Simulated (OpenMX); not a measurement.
SiO2:

```
Si O
1.0
     3.97557    2.29530    2.61654
    -3.97557    2.29530    2.61654
     0.00000   -4.59060    2.61654
Si O
3 6
Direct
  0.28433 0.50000 0.71567
  0.50000 0.71567 0.28433
  0.71567 0.28433 0.50000
  0.33352 0.66648 0.00000
  0.66648 0.00000 0.33352
  0.00000 0.33352 0.66648
  0.69051 0.50000 0.30949
  0.50000 0.30949 0.69051
  0.30949 0.69051 0.50000
```

The cell comes from a database or a generator and needn't be the stable form of this composition.

Base run:

| Item | Value |
| --- | --- |
| Program | OpenMX 3.8.5 |
| Functional | PBE |
| Potentials or basis | OpenMX 2013 PBE set, Si7.0-s2p2d1, O6.0-s2p2d1, grid cutoff 400 Ry |
| k mesh | 5 × 5 × 5 |
| Occupations | fermi-dirac, width 0.05 eV |
| Spin | no spin polarisation |

Its results: band gap on the k mesh 6.34 eV, indirect (least direct gap 6.38 eV); pressure 7.5 GPa; largest force 1.028 eV/Å.

The run is repeated on the same cell with these changes: potentials or basis from OpenMX 2013 PBE set, Si7.0-s2p2d1, O6.0-s2p2d1, grid cutoff 400 Ry to OpenMX 2013 PBE set, Si7.0-s2p1d1, O6.0-s2p2, grid cutoff 400 Ry. What comes out?

Band gap on the k mesh 6.29 eV, indirect (least direct gap 6.37 eV); pressure 8.9 GPa; largest force 0.751 eV/Å.

Caveats: the basis of atomic orbitals isn't converged, which shifts pressures, moduli and gaps; forces of over 1 eV/Å show positions far from the minimum, so gaps and moduli don't describe the material at rest (some runs).

Timing: of two timed runs behind this (PBE band structure; inputs of 9 atoms), the shorter took 1.8 min of wall time and the longer 2.9 min, on one thread of Arm Neoverse V1. Launch command: `openmx SiO2.dat -nt 1 > SiO2.std`. The hosts were shared, so the times are rough.
